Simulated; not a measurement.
Crystal: EuAl2Ge2.

```
Eu Ge Al
1.0
     4.21400    0.00000    0.00000
    -2.10700    3.64943    0.00000
     0.00000    0.00000    7.32000
Eu Ge Al
1 2 2
Direct
  0.00000 0.00000 0.00000
  0.66667 0.33333 0.73160
  0.33333 0.66667 0.26840
  0.66667 0.33333 0.36170
  0.33333 0.66667 0.63830
```

Base run:

| Item | Value |
| --- | --- |
| Program | unnamed code |
| Functional | RPBE |
| Potentials or basis | built-in PAW |
| Cutoff | 420 eV (not typed: the program's choice for these potentials) |
| k mesh | 7 × 7 × 4 |
| Occupations | fermi-dirac, width 0.05 eV |
| Spin | collinear spin, ferromagnetic start |
| Starting moments | [7.0, 0.0, 0.0, 0.0, 0.0] μB |

Its results: band gap on the k mesh none (metal or under the smearing width); pressure 1.8 GPa; net moment 6.90 μB per cell; site moments Eu +6.74; Ge -0.03; Al -0.01 μB; largest force 0.378 eV/Å.

Q: The run is repeated on the same cell with these changes: functional from RPBE to PBE; occupations from fermi-dirac, width 0.05 eV to gaussian, width 0.015 eV. What comes out?

A: Band gap on the k mesh none (metal or under the smearing width); pressure 0.0 GPa; net moment 6.89 μB per cell; site moments Eu +6.74; Ge -0.03; Al -0.01 μB; largest force 0.344 eV/Å.

Caveats: spin-orbit coupling is left out, which moves the levels of the heavy elements; without U or exact exchange the f levels are misplaced, which can close gaps and shift moments and volumes; the PAW data sets come from PBE, with cores solved anew for the run's functional, which leaves a small shift of forces and pressure (some runs).

Wall-clock times with 5 atoms in the input: PBE single point, 6.3 s on 2 threads of Intel Xeon 6975P-C (Granite Rapids); RPBE band structure, 22 s on 2 threads of Intel Xeon Platinum 8488C (Sapphire Rapids). Launch command: `dft run input.yaml --threads 2 --pin off --max-ram 5632MiB --backend cpu --events-out ev --progress --plain --runs-dir out`. This isn't a like-for-like benchmark. The hosts were shared, so the times are rough. The program was a development build.
